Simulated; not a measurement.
# TiAu (Pmma): equation of state

An exercise on one series of results from a longer session: the logs are not shown, and one member is left open.

Method: DFT PBE, scalar-relativistic, plane waves, PAW.

These runs use a low cutoff (300 eV) and a coarse mesh on purpose, to show what cheap settings give: their numbers aren't properties of the material.

## The starting structure

Symmetry: Pmma, No. 51, orthorhombic system. The conventional cell has a = 4.675 Å, b = 2.895 Å, c = 4.991 Å, α = 90.00°, β = 90.00°, γ = 90.00°. Ti (site symmetry mm2) has 8 Au at 2.83 to 2.90 Å and 4 Ti at 2.90 to 2.98 Å as nearest neighbours. Au (site symmetry mm2) has 8 Ti at 2.83 to 2.90 Å and 4 Au at 2.90 to 2.95 Å as nearest neighbours.

Coordinates:

```cif
data_structure
_symmetry_space_group_name_H-M 'Pmma'
_symmetry_Int_Tables_number 51
_cell_length_a 4.6748
_cell_length_b 2.8953
_cell_length_c 4.9906
_cell_angle_alpha 90.000
_cell_angle_beta 90.000
_cell_angle_gamma 90.000
_cell_volume 67.55
loop_
_atom_site_label
_atom_site_type_symbol
_atom_site_symmetry_multiplicity
_atom_site_Wyckoff_symbol
_atom_site_fract_x
_atom_site_fract_y
_atom_site_fract_z
_atom_site_occupancy
Ti1 Ti 2 e 0.75000 0.00000 0.81490 1
Au1 Au 2 f 0.75000 0.50000 0.31947 1
```

An earlier run at PBE left this cell at 16.887 Å³/atom and 0.00 GPa (4×4×4 mesh). The large moments point both ways and cancel.

Volume factors to run: 0.980, 1.020, 0.960, 1.040.

The first run:

Input file input.yaml:

```yaml
crystal:
  lattice:
    - [-4.6434037313, 0.0, 0.0]
    - [0.0, 0.0, -4.9571367082]
    - [0.0, -5.7517202564, 0.0]
  atoms:
    - { symbol: Ti, position: [-0.25, -0.8148982554, 0.0], spin: 0.54 }
    - { symbol: Ti, position: [-0.75, -0.1851017446, 0.0], spin: 0.54 }
    - { symbol: Au, position: [-0.25, -0.3194684802, -0.2500000057] }
    - { symbol: Au, position: [-0.75, -0.6805315198, -0.2500000057] }
    - { symbol: Ti, position: [-0.25, -0.8148981818, 0.5], spin: -0.54 }
    - { symbol: Ti, position: [-0.75, -0.1851018182, 0.5], spin: -0.54 }
    - { symbol: Au, position: [-0.25, -0.3194684802, 0.2500000057] }
    - { symbol: Au, position: [-0.75, -0.6805315198, 0.2500000057] }
basis:
  ecutwfc: 300
  ecutrho_ratio: 4
kpoints:
  mp_grid: { grid: [4, 4, 4] }
hamiltonian:
  xc: pbe
scf:
  occupations: { method: gaussian, width: 0.05 }
output:
  forces: true
  stress: true
  eigenvalues: true
  populations: true
magnetization:
  spin_polarized: true
relax:
  f_tol: 0.01
  max_steps: 40
  cell: { stress_tol: 0.1, fix: [volume] }
```

Started as:

```bash
$ dft run input.yaml --threads 2 --pin off --max-ram 5120MiB --backend cpu --events-out ev --progress --plain --runs-dir out
```

Steps of the session up to this table: Volume × 0.980; Scaling the volume by 1.020; Volume × 0.960; At 1.040 of the relaxed volume.

One of the session's tables, all rows but one given; the rest of the session is left out.

It belongs to the step «Energy and pressure against volume». 

| volume (Å³/atom) | energy (meV/atom) | pressure (GPa) | moment of atom 1 (μB) |
| --- | --- | --- | --- |
| 16.211 | 12.24 | 6.54 | 0.44 |
| 16.549 | ? | ? | ? |
| 16.887 | 0.00 | 0.00 | 0.49 |
| 17.225 | 2.67 | -2.57 | 0.51 |
| 17.562 | 10.22 | -4.81 | 0.55 |

Q: Estimate the row for volume (Å³/atom) = 16.549 from the others.

Worked estimate for «energy (meV/atom)». A straight line through the neighbours (16.211, 12.24) and (16.887, 0.00) gives 12.24 + (0.00 − 12.24) × (16.549 − 16.211) / (16.887 − 16.211) = 6.12; a parabola fitted to 3 rows on both sides gives 3.19.

The run gave: energy (meV/atom): 2.20; pressure (GPa): 3.11; moment of atom 1 (μB): 0.46. In «energy (meV/atom)» the line misses by +3.92 and the parabola by +0.99.

To keep in mind: Warnings in the runs' records: cutoff below recommended, anti translation declined, stability check not made.

Time and hardware: 5 of the runs behind this (inputs of 8 atoms) took 33 to 83 s of wall time each (median 67 s), on 2 threads of Intel Xeon 6975P-C (Granite Rapids). The hosts were shared, and the program was a development build.
